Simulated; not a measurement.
## ZrRu, one cell by several methods

```
Zr Ru
1.0
     3.25000    0.00000    0.00000
     0.00000    3.25000    0.00000
     0.00000    0.00000    3.25000
Zr Ru
1 1
Cartesian
  1.6250 1.6250 1.6250
  0.0000 0.0000 0.0000
```

Atoms are numbered in the order listed.

The cell comes from COD entry 1539013, which wasn't checked; take it as a given geometry.

Levels of theory: DFT, PBEsol, PAW with the program's default frozen-core files, scalar-relativistic; DFT, PBEsol, all-electron LAPW, scalar-relativistic.

For PAW: a Γ-centred 13×13×13 k mesh, Fermi–Dirac smearing of 0.08 eV, cutoff 420 eV, no spin polarisation; the PAW files were made with PBE, and the program remakes their frozen cores for this functional. LAPW targets a basis error of 0.25 meV/atom. The runs share mesh, smearing and spin set-up. Plane-wave (PAW) pressures include the program's estimate of the Pulay term.

Stress and pressure are positive in compression.

Levels count from the Fermi level.

PAW results:

```json
{"quantity": "pressure (GPa)", "PAW": "-3.16"}
{"quantity": "highest filled level at M (eV)", "PAW": "-3.118"}
{"quantity": "lowest empty level at M (eV)", "PAW": "0.024"}
{"quantity": "highest filled level at R (eV)", "PAW": "-1.936"}
{"quantity": "lowest empty level at R (eV)", "PAW": "0.095"}
```

Problem. What does LAPW (all electrons) give for the same quantities?

Solution. 
| quantity | LAPW |
| --- | --- |
| pressure (GPa) | -3.16 |
| highest filled level at M (eV) | -3.118 |
| lowest empty level at M (eV) | 0.025 |
| highest filled level at R (eV) | -1.936 |
| lowest empty level at R (eV) | 0.096 |

Of two timed runs behind this (inputs of 2 atoms), the shorter took 10 s of wall time and the longer 30 s, on one thread of Intel Xeon 6975P-C (Granite Rapids). Launch command: `dft run input.yaml --threads 1 --pin off --max-ram 3072MiB --backend cpu --events-out ev --progress --plain --runs-dir out`. The hosts were shared, and the program was a development build.
